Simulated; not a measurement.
Recipe of this trial structure of Zn2SeS: random cell by space group and Wyckoff sites (P3m1, No. 156). Lengths were set from tabulated atomic sizes, so they are only a guess.

```cif
data_structure
_symmetry_space_group_name_H-M 'P 1'
_symmetry_Int_Tables_number 1
_cell_length_a 4.1990
_cell_length_b 4.1990
_cell_length_c 6.0142
_cell_angle_alpha 90.000
_cell_angle_beta 90.000
_cell_angle_gamma 120.000
_cell_volume 91.83
loop_
_atom_site_label
_atom_site_type_symbol
_atom_site_fract_x
_atom_site_fract_y
_atom_site_fract_z
_atom_site_occupancy
Zn1 Zn 0.33333 0.66667 0.09762 1
Zn2 Zn 0.33333 0.66667 0.42011 1
Se1 Se 0.00000 0.00000 0.44415 1
S1 S 0.00000 0.00000 0.09232 1
```

These are results of an electronic-structure code, DFT PBE, scalar-relativistic, plane waves, PAW, not measurements. Cutoff 420 eV, Gaussian smearing, Γ-centred meshes. Cell and atoms relax first on a coarse mesh and then on a converged one. In between, the cell is made exact in the group found at 0.06 Å. The steps can't lower the symmetry of their start. No spin polarisation.

A guess keeps its type if space group and coordination stay and the shape of the cell changes little (axis ratios within about 15 %, angles within 6°); the volume may change.

Task: Does this structure survive the relaxation?

Result: It doesn't keep its type. The symmetry stays P3m1 (No. 156). The volume per atom grows by 56.5 %, from 23.0 to 35.9 Å³. The shortest distance goes from 1.94 Å (Zn–Zn) to 2.29 Å (Zn–S). The ratio c/a of the conventional cell changes by a factor of 1.85. Counting neighbours within 15 % of an atom's shortest distance, the start has S 4, Se 4, Zn 1 and the end S 3, Se 3, Zn 3. In detail, at the end Zn on its first site is surrounded by 3 S at 2.29 Å; Se is surrounded by 3 Zn at 2.34 Å; S is surrounded by 3 Zn at 2.29 Å; 1 more site not described.

```
Zn Se S
1.0
     3.96954    0.00000    0.00000
    -1.98477    3.43772    0.00000
     0.00000    0.00000   10.52877
Zn Se S
2 1 1
Direct
  0.33333 0.66667 0.00920
  0.33333 0.66667 0.49304
  0.00000 0.00000 0.53679
  0.00000 0.00000 0.01517
```

The zero of energy is the elements' standard structures at the same level; no fitted shifts are applied.

Task: At what energy does it end?

Result: −0.517 eV/atom.

The last run used a 12×12×4 mesh (in the run's order of axes) for its 4-atom cell and Gaussian smearing of 0.02 eV. No dispersion correction is applied, so the spacing and binding between layers, chains or molecules are poorly described. The reference forms of S and Se are held partly by dispersion forces, which this level lacks. A structure relaxed within its symmetry needn't be a true minimum. Another cell of Zn2SeS relaxed alike, in P-4m2 (a Materials Project cell), lies 241 meV/atom lower, so this cell isn't the stable form at this level.

Wall-clock times with 4 atoms in the input, where recorded: PBE single point, 4.8 s; PBE cell relaxation (4 runs), 48 s to 3.3 min each. They ran on one thread of AMD EPYC 7R43 (Zen 3). Launch command: `dft run input.yaml --threads 1 --pin off --max-ram 2560MiB --backend cpu --events-out ev --progress --plain --runs-dir out`. This isn't a like-for-like benchmark. The hosts were shared, and the program was a development build.
